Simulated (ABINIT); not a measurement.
Crystal: SiC (Moissanite 3C).

```
CELL_PARAMETERS angstrom
0.00000 2.17900 2.17900
2.17900 0.00000 2.17900
2.17900 2.17900 0.00000
ATOMIC_POSITIONS crystal
Si 0.00000 0.00000 0.00000
C 0.75000 0.75000 0.75000
```

Base run:

* Program: ABINIT 10.8.3 (patched build)
* Functional: RPBE
* Potentials or basis: JTH PAW PBE v2.0
* Cutoff: 544 eV
* k mesh: 10 × 10 × 10
* Occupations: fermi-dirac, width 0.05 eV
* Spin: no spin polarisation

Its results: band gap on the k mesh 1.38 eV, indirect (least direct gap 4.58 eV); pressure 5.7 GPa.

Task: After a change of settings the same cell gave: band gap on the k mesh 1.14 eV, indirect (least direct gap 4.39 eV); pressure -1.7 GPa. Which change was it?
A. functional from RPBE to SOGGA
B. functional from RPBE to LDA-PZ; potentials or basis from JTH PAW PBE v2.0 to JTH PAW LDA v2.0
C. functional from RPBE to LDA-PZ; potentials or basis from JTH PAW PBE v2.0 to PseudoDojo NC SR LDA v0.4.1 standard; cutoff from 544 eV to 1116 eV
D. functional from RPBE to r2SCAN; potentials or basis from JTH PAW PBE v2.0 to PseudoDojo NC SR PBE v0.4.1 standard; cutoff from 544 eV to 1333 eV

Result: A.

SOGGA binds more tightly than RPBE, so the same cell stands under less pressure.

Caveats: the PAW data sets were made with another functional, which shifts forces and pressure a little.

Runs at the PBE level aren't shown here.

Cost: 9 timed runs behind this (inputs of 2 atoms) took 13 s to 6.8 min of wall time each (median 22 s), on one thread of AMD EPYC 9R45 (Zen 5). For example: SOGGA band structure, 17 s; LDA-PZ band structure (2 runs), 13 to 22 s each; SCAN band structure, 2.6 min; r2SCAN band structure (2 runs), 4.5 to 6.8 min each. The times give a sense of scale, and aren't a controlled comparison. The hosts were shared with other jobs, which can slow a run.
